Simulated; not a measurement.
**TiB$_{2}$ (P6/mmm) under several functionals**

**Experimental background.**

From a printed reference work, monograph, for a bulk crystal of TiB2: lattice constant a 3.028 Å; lattice constant c 3.228 Å.

Plane-wave DFT with scalar-relativistic PAW potentials. The same structure was relaxed (cell and atoms, symmetry kept) in separate runs at each level. No spin polarisation.

Question: How do the levels PBE, PBE+D3(BJ), PBEsol compare?

Answer:
```csv
level,cutoff (eV),k mesh,V (Å³/atom),a (Å),c (Å),B0 (GPa)
PBE+D3(BJ),420,18×18×14,8.287,3.004,3.182,–
PBEsol,420,18×18×14,8.372,3.017,3.186,263
PBE,420,18×18×14,8.555,3.032,3.224,250
```

The usual order of volumes, PBEsol < PBE, holds here (8.372, 8.555 Å³/atom). As a rule PBEsol, built on the gradient expansion of slowly varying densities, lies between LDA and PBE; PBE's stronger gradient term for exchange weakens bonds. Adding D3 to PBE changes the volume by -3.1 %; the term is attractive, so it pulls cells in. In metals the pairwise form ignores screening by the conduction electrons and often pulls in too far. B0 goes from 263.2 to 250.2 GPa as the volume grows by 2.2 %; on one curve with B' = 3.9 the volume alone, B ∝ V^(−B'), would give 241.9 GPa, and the rest of the difference is the functional's own stiffness.

For PBE: Measured lattice constant a of TiB2: 3.028 Å (a printed reference work, monograph). This calculation gives 3.032 Å (+0.1 %). A measured lattice constant c of TiB2 is 3.228 Å (a printed reference work, monograph); the calculated 3.224 Å misses it by -0.1 %. The calculations are for 0 K without zero-point motion, and in metals axial ratios are sensitive to mesh and smearing.

Wall times with 3 atoms in the input, where recorded: PBE+D3(BJ) cell relaxation, 9.6 s on 4 threads; PBE fixed-volume relaxation (4 runs), 15 to 21 s each on one thread; PBE cell relaxation, 20 s on one thread; PBEsol fixed-volume relaxation (7 runs), 37 to 58 s each on one thread; PBEsol cell relaxation, 69 s on one thread. They ran on AMD EPYC (Zen 3) or Arm Neoverse V1. The times give a sense of scale, and aren't a controlled comparison. The hosts were shared, so the times are rough. The program was a development build.
